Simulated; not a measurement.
All numbers below come from an electronic-structure code, DFT PBE+D3(BJ), scalar-relativistic, plane waves, PAW. Settings: cutoff 420 eV, Γ-centred meshes spaced at most about 0.3 Å⁻¹, and about 0.25 Å⁻¹ or finer for metals (2π included), Gaussian smearing. Spin is collinear.

These are static total energies at zero pressure.

Two forms of TiI₂ were relaxed alike.

A. (parallel moments up to 1.6 μB)

Space group P-3m1 (No. 164). a = 3.965 Å, b = 3.965 Å, c = 6.810 Å, α = 90.00°, β = 90.00°, γ = 120.00°
| atom | site | symmetry | x | y | z |
| --- | --- | --- | --- | --- | --- |
| Ti | 1a | -3m. | 0.0000 | 0.0000 | 0.0000 |
| I | 2d | 3m. | 0.3333 | 0.6667 | 0.2515 |

B. (parallel moments up to 1.5 μB)

Space group R-3m:H (No. 166). a = 3.952 Å, b = 3.952 Å, c = 20.537 Å, α = 90.00°, β = 90.00°, γ = 120.00°
```json
{"atom": "Ti", "site": "3a", "symmetry": "-3m", "x": "0.0000", "y": "0.0000", "z": "0.0000"}
{"atom": "I", "site": "6c", "symmetry": "3m", "x": "0.6667", "y": "0.3333", "z": "0.0837"}
```

Question: Which would you expect to be lower, and how large is the difference?

Answer: They are level within the accuracy (under 1 meV/atom apart). A has the cadmium iodide type, space group P-3m1 (No. 164), 30.9 Å³/atom and no gap on its mesh; B has the cadmium chloride type, space group R-3m (No. 166), 30.9 Å³/atom and no gap. In A, Ti has 6 I at 2.86 Å; around I lie 3 Ti at 2.86 Å. In B, Ti is surrounded by 6 I at 2.86 Å; around I lie 3 Ti at 2.86 Å. Origin: A, reached from a Materials Project cell; B, invented.

The k mesh leaves some 4 meV/atom of noise in the energy of each metallic cell. Spin–orbit coupling, which can matter for I, is left out. The magnetic state reached may not be the lowest. Cells relaxed within their symmetry can be saddle points. Some structure types and database cells were kept out of the candidates from the start, so a known form may be missing.
